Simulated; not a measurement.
The cell comes from COD entry 1522607, which wasn't checked; take it as a given geometry. The listed cell was then made from it by scaling, straining or moving an atom.

An input for ZnPt3: DFT, PBEsol, PAW with the program's default frozen-core files, scalar-relativistic. The PAW files were made with PBE; their cores are remade for this functional.

Command: `dft run input.yaml --threads 1 --pin off --max-ram 4096MiB --backend cpu --events-out ev --progress --plain --runs-dir out` The run took 9 s on 1 thread of Arm Neoverse V1 (shared host), peak memory 0.43 GiB.

```yaml
crystal:
  lattice:
    - [3.8799798359, 0.0, 0.0]
    - [0.0, 3.8799798359, 0.0]
    - [0.0, 0.0, 3.8799798359]
  atoms:
    - { symbol: Zn, position: [0.0, 0.0, 0.0] }
    - { symbol: Pt, position: [0.0, 0.5, 0.5] }
    - { symbol: Pt, position: [0.5, 0.0, 0.5] }
    - { symbol: Pt, position: [0.5, 0.5, 0.0] }
kpoints:
  mp_grid: { grid: [9, 9, 9] }
scf:
  occupations: { method: fermi_dirac, width: 0.03 }
hamiltonian:
  xc: pbesol
  pseudopotentials: { kind: paw }
output:
  forces: true
  stress: true
  eigenvalues: true
  efg: { contact_densities: true }
  write_density: true
  write_potential: true
  elf: true
  volumetric_format: npy
```

Set-up and iterations as logged by the program (the results part is left out, to be predicted):

```
Engine: dft
Pseudopotentials: kind: paw
Pseudopotential: Zn, paw, valence charge 12, recommended cutoff 420 eV (normal)
Pseudopotential: Pt, paw, valence charge 18, recommended cutoff 420 eV (normal)
Functional definition: PBEsol
  exchange = pbesol_x
  correlation = pbesol_c
Crystal: 4 atoms, lattice volume = 58.410 Å³
Basis set: ecut = 420 eV, 1189 PW (Γ), exchange–correlation on 54×54×54 points (8 copies of the dense FFT grid, shifted against one another)
Bands: 40, of which v1, the nominal top of the filled ones, is band 33 counted from 1 (32 counted from 0)
Symmetry: 48 space group operations
Space group: Pm-3m (ITA 221), of the structure as read, at distance tolerance 3.9e-5 Å
k-points: 35 of 729
Non-local potential: Zn, projectors of the file, l = 0: 2, l = 1: 2, l = 2: 3, l = 3: 1
Non-local potential: Pt, projectors of the file, l = 0: 3, l = 1: 2, l = 2: 2, l = 3: 1
PAW form: soft (Blöchl's): semilocal exchange-correlation on the pseudo side does not see the compensation charge
PAW frozen core: Zn, regenerated for the run's functional, and the local potential with it (the file was generated under x = pbe(κ = 0.804, μ = 0.2195149727645171), c = pbe(β = 0.06672455060314922))
PAW frozen core: Pt, regenerated for the run's functional, and the local potential with it (the file was generated under x = pbe(κ = 0.804, μ = 0.2195149727645171), c = pbe(β = 0.06672455060314922))
PAW one-centre angular grid: Zn, 590 points (default); XC on 64 Gauss nodes
PAW one-centre angular grid: Pt, 590 points (default); XC on 64 Gauss nodes
Initial density: superposition of atomic densities (neutral atoms: chi_scale 0, normalization atom), corrected by the library's trained network
Initial wavefunctions: pseudopotential atomic-orbital guess
Functional: x = pbesol(κ = 0.804, μ = 0.12345679012345678), c = pbesol(β = 0.046)
SCF iter   1: F=—  HF=-40433.665134 eV  |F-HF|=—  |Δ(HF+E_count)|=         —  Δρ=9.21e-3  dr2=4.78e-2  ethr=1.77e-3  ⟨swp⟩=6.3  Hψ=5145  notcnv=0  defer=3
SCF iter   2: F=—  HF=-40433.656525 eV  |F-HF|=—  |Δ(HF+E_count)|=   8.61e-3  Δρ=4.44e-3  dr2=1.27e-2  ethr=7.24e-5  ⟨swp⟩=2.5  Hψ=2505  notcnv=0  defer=54
SCF iter   3: F=—  HF=-40433.653772 eV  |F-HF|=—  |Δ(HF+E_count)|=   2.75e-3  Δρ=1.70e-3  dr2=8.47e-4  ethr=1.93e-5  ⟨swp⟩=2.0  Hψ=2182  notcnv=0  defer=54
SCF iter   4: F=—  HF=-40433.653307 eV  |F-HF|=—  |Δ(HF+E_count)|=   4.64e-4  Δρ=5.78e-4  dr2=1.24e-4  ethr=1.28e-6  ⟨swp⟩=2.0  Hψ=2006  notcnv=0  defer=54
SCF iter   5: F=—  HF=-40433.653295 eV  |F-HF|=—  |Δ(HF+E_count)|=   1.25e-5  Δρ=1.26e-4  dr2=1.10e-5  ethr=1.89e-7  ⟨swp⟩=2.5  Hψ=2304  notcnv=0  defer=54
SCF iter   6: F=—  HF=-40433.653297 eV  |F-HF|=—  |Δ(HF+E_count)|=   2.00e-6  Δρ=2.48e-5  dr2=2.81e-7  ethr=1.67e-8  ⟨swp⟩=2.1  Hψ=1834  notcnv=0  defer=54
SCF iter   7: F=-40433.653297 eV  HF=-40433.653297 eV  |F-HF|=3.89e-9  |Δ(HF+E_count)|=   2.64e-8  Δρ=6.16e-6  dr2=1.32e-8  ethr=1.52e-10  ⟨swp⟩=11.4  Hψ=9006  notcnv=0
```

Problem. What pressure will this run report?

Solution. -1.07 GPa (positive in compression).
